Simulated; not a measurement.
## Barrier of one jump, Na in BN

Method: DFT PBE+D3(BJ), scalar-relativistic, plane waves, PAW. Run with 420 eV cutoff, 2×2×2 k-mesh, shifted by half a step, Gaussian smearing of 0.02 eV, no spin polarisation.

In a supercell of 32 host sites with charge +1, interstitial Na hops to an equivalent place, moving 2.49 Å between the relaxed ends. Climbing-image nudged elastic band at fixed cell with images 0 (start) to 6 (end), the path measured over all atoms, converged to 0.05 eV/Å; the order of the saddle wasn't checked, and the small cell leaves errors of about a tenth of an eV.

Start:

```yaml
crystal:
  lattice:
    - [-5.01223, 2.89381, 3.29488]
    - [0.00000, -5.78762, 3.29488]
    - [5.01223, 2.89381, 3.29488]
  atoms:
    - { symbol: B, position: [0.23823, 0.73936, 0.98802] }
    - { symbol: B, position: [0.47114, 0.47097, 0.96596] }
    - { symbol: B, position: [0.73983, 0.23842, 0.98837] }
    - { symbol: B, position: [0.01205, 0.76141, 0.26043] }
    - { symbol: B, position: [0.00069, 0.00054, 0.00070] }
    - { symbol: B, position: [0.21537, 0.47020, 0.22016] }
    - { symbol: B, position: [0.47079, 0.21562, 0.22055] }
    - { symbol: B, position: [0.80197, 0.80175, 0.55163] }
    - { symbol: B, position: [0.76187, 0.01216, 0.26072] }
    - { symbol: B, position: [0.01215, 0.51060, 0.51147] }
    - { symbol: B, position: [0.23804, 0.23789, 0.48915] }
    - { symbol: B, position: [0.51147, 0.76232, 0.76277] }
    - { symbol: B, position: [0.51115, 0.01245, 0.51191] }
    - { symbol: B, position: [0.76232, 0.51120, 0.76260] }
    - { symbol: B, position: [0.00080, 0.25086, 0.75059] }
    - { symbol: B, position: [0.25109, 0.00076, 0.75070] }
    - { symbol: N, position: [0.58045, 0.07935, 0.33027] }
    - { symbol: N, position: [0.86485, 0.86464, 0.36393] }
    - { symbol: N, position: [0.07906, 0.57986, 0.32983] }
    - { symbol: N, position: [0.33315, 0.08277, 0.58249] }
    - { symbol: N, position: [0.30327, 0.30309, 0.30379] }
    - { symbol: N, position: [0.61470, 0.86528, 0.61520] }
    - { symbol: N, position: [0.86517, 0.61427, 0.61488] }
    - { symbol: N, position: [0.07946, 0.07932, 0.82926] }
    - { symbol: N, position: [0.08260, 0.33272, 0.58219] }
    - { symbol: N, position: [0.33336, 0.83275, 0.83294] }
    - { symbol: N, position: [0.58097, 0.58084, 0.82988] }
    - { symbol: N, position: [0.83260, 0.08266, 0.08288] }
    - { symbol: N, position: [0.83287, 0.33319, 0.83290] }
    - { symbol: N, position: [0.08252, 0.83216, 0.08259] }
    - { symbol: N, position: [0.30357, 0.55410, 0.05335] }
    - { symbol: N, position: [0.55465, 0.30383, 0.05378] }
    - { symbol: Na, position: [0.57967, 0.58066, 0.33167] }
```

Atom 33 jumps to (-0.005, 1.438, 4.916) Å.

(1) Give the energy along the band and the structure at its top.

Answers

(1)
```
image path (Å) E − E(0) (eV) Na x (Å) Na y (Å) Na z (Å) force on Na (eV/Å)
    0      0.00          0.000    -1.243    -0.723     4.916                0.01
    1      0.51          0.068    -0.904    -0.510     4.927                0.18
    2      1.02          0.136    -0.489    -0.267     4.969                0.00
    3      1.60          0.122    -0.041    -0.052     4.988                0.02
    4      2.19          0.134    -0.006     0.430     4.976                0.02
    5      2.77          0.082    -0.004     0.976     4.932                0.17
    6      3.36          0.000    -0.005     1.438     4.916                0.01
```

Barrier 0.14 eV. Image 2:
```yaml
crystal:
  lattice:
    - [-5.01223, 2.89381, 3.29488]
    - [0.00000, -5.78762, 3.29488]
    - [5.01223, 2.89381, 3.29488]
  atoms:
    - { symbol: B, position: [0.24654, 0.74434, 0.99473] }
    - { symbol: B, position: [0.48949, 0.48688, 0.98512] }
    - { symbol: B, position: [0.74694, 0.24393, 0.99472] }
    - { symbol: B, position: [0.00580, 0.75287, 0.25287] }
    - { symbol: B, position: [0.00039, 0.99779, 0.99857] }
    - { symbol: B, position: [0.21188, 0.46405, 0.21241] }
    - { symbol: B, position: [0.46667, 0.20929, 0.21242] }
    - { symbol: B, position: [0.79887, 0.79626, 0.54158] }
    - { symbol: B, position: [0.75547, 0.00318, 0.25286] }
    - { symbol: B, position: [0.00808, 0.50423, 0.50497] }
    - { symbol: B, position: [0.22433, 0.22172, 0.47535] }
    - { symbol: B, position: [0.52537, 0.77577, 0.77633] }
    - { symbol: B, position: [0.50685, 0.00548, 0.50497] }
    - { symbol: B, position: [0.77837, 0.52274, 0.77631] }
    - { symbol: B, position: [0.00289, 0.25009, 0.75073] }
    - { symbol: B, position: [0.25269, 0.00027, 0.75072] }
    - { symbol: N, position: [0.57439, 0.07170, 0.32271] }
    - { symbol: N, position: [0.85721, 0.85460, 0.35365] }
    - { symbol: N, position: [0.07429, 0.57177, 0.32269] }
    - { symbol: N, position: [0.32744, 0.07441, 0.57485] }
    - { symbol: N, position: [0.28721, 0.28460, 0.28687] }
    - { symbol: N, position: [0.61794, 0.86759, 0.61531] }
    - { symbol: N, position: [0.87021, 0.61534, 0.61532] }
    - { symbol: N, position: [0.08106, 0.07845, 0.82885] }
    - { symbol: N, position: [0.07702, 0.32483, 0.57485] }
    - { symbol: N, position: [0.34375, 0.84131, 0.84226] }
    - { symbol: N, position: [0.59911, 0.59650, 0.84661] }
    - { symbol: N, position: [0.83055, 0.07819, 0.07894] }
    - { symbol: N, position: [0.84391, 0.34113, 0.84225] }
    - { symbol: N, position: [0.08080, 0.82794, 0.07894] }
    - { symbol: N, position: [0.31468, 0.56166, 0.06253] }
    - { symbol: N, position: [0.56426, 0.31206, 0.06252] }
    - { symbol: Na, position: [0.53614, 0.53353, 0.43849] }
```

Cost: 1 run of about 17 core-minutes, on Arm Neoverse V1 (shared hosts).